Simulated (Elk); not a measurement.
A series in volume scale on MoS₂

All results are calculated (Elk 11.2.3 patched). All-electron APW+lo DFT of a crystal at fixed atoms, scaled to volume_scale times the given cell; pressure positive in compression, energy less spherical unpolarised free atoms, largest_vzz the field gradient of largest size among the nuclei.

The cell before it is scaled or strained (space group R3m, No. 160):
```
MoS2
1.0
      1.5815     0.9131     6.1233
     -1.5815     0.9131     6.1233
      0.0000    -1.8262     6.1233
Mo S
1 2
Direct
  0.00000 0.00000 0.00000
  0.74840 0.74840 0.74840
  0.58490 0.58490 0.58490
```

Settings of every row: method all-electron APW+lo; functional PBE; relativity scalar; k mesh 12x12x12; filling fermi-dirac; smearing width 0.0544 eV; radius times cutoff 8; density cutoff 16 1/bohr; wave l max 10; potential l max 7; inner l max 3; radial mesh scale 2; empty states per atom 8; radial step 4; loop limit 120; point nuclei yes; added local orbitals S d.

Atom:
| element | start moment (sign of the seed field) | sphere radius (Å) |
| --- | --- | --- |
| Mo | 0 | 1.1748 |
| S | 0 | 0.9949 |
| S | 0 | 0.9949 |

Limits: a layered crystal: even scaling strains the bonds within the layers, so this curve is stiffer than the crystal under pressure; field gradient without spin-orbit coupling on heavy atoms.

| row | volume scale | V (Å³/atom) | largest V_zz (1e21 V/m^2) |
| --- | --- | --- | --- |
| 1 | 0.94 | 16.624 | -9.532 |
| 2 | 0.96 | 16.978 | -9.301 |
| 3 | 0.98 | 17.331 | ? |
| 4 | 0.99 | 17.508 | -8.969 |
| 5 | 1 | 17.685 | -8.862 |
| 6 | 1.01 | 17.862 | -8.757 |
| 7 | 1.02 | 18.039 | -8.653 |
| 8 | 1.04 | 18.392 | -8.452 |
| 9 | 1.06 | 18.746 | -8.257 |

Question: what largest V_zz should row 3 give?

Worked fit of largest V_zz. Take t = volume scale − 1. The shown rows have t = -0.06, -0.04, -0.01, 0, 0.01, 0.02, 0.04, 0.06. Least squares give largest V_zz = −8.862 + 10.621 × t − 9.03 × t² 1e21 V/m^2; a straight line predicts inner rows, each left out in turn, worse (root mean square 0.011 against 0.00034 1e21 V/m^2). All shown rows lie on it to the printed digit. The withheld row has t = -0.02, so the fit gives −8.862 + 10.621 × (-0.02) − 9.03 × (-0.02)² = -9.078 1e21 V/m^2.

The calculation gave -9.078 1e21 V/m^2. The fit meets it to the printed digit.

Timing: 9 timed runs behind this (inputs of 3 atoms) needed 12 to 22 min of wall time each (median 14 min), on one thread of Arm Neoverse V1 or Intel Xeon Platinum 8488C (Sapphire Rapids). Launch command: `OMP_NUM_THREADS=1 elk`. The hosts were shared, so the times are rough.
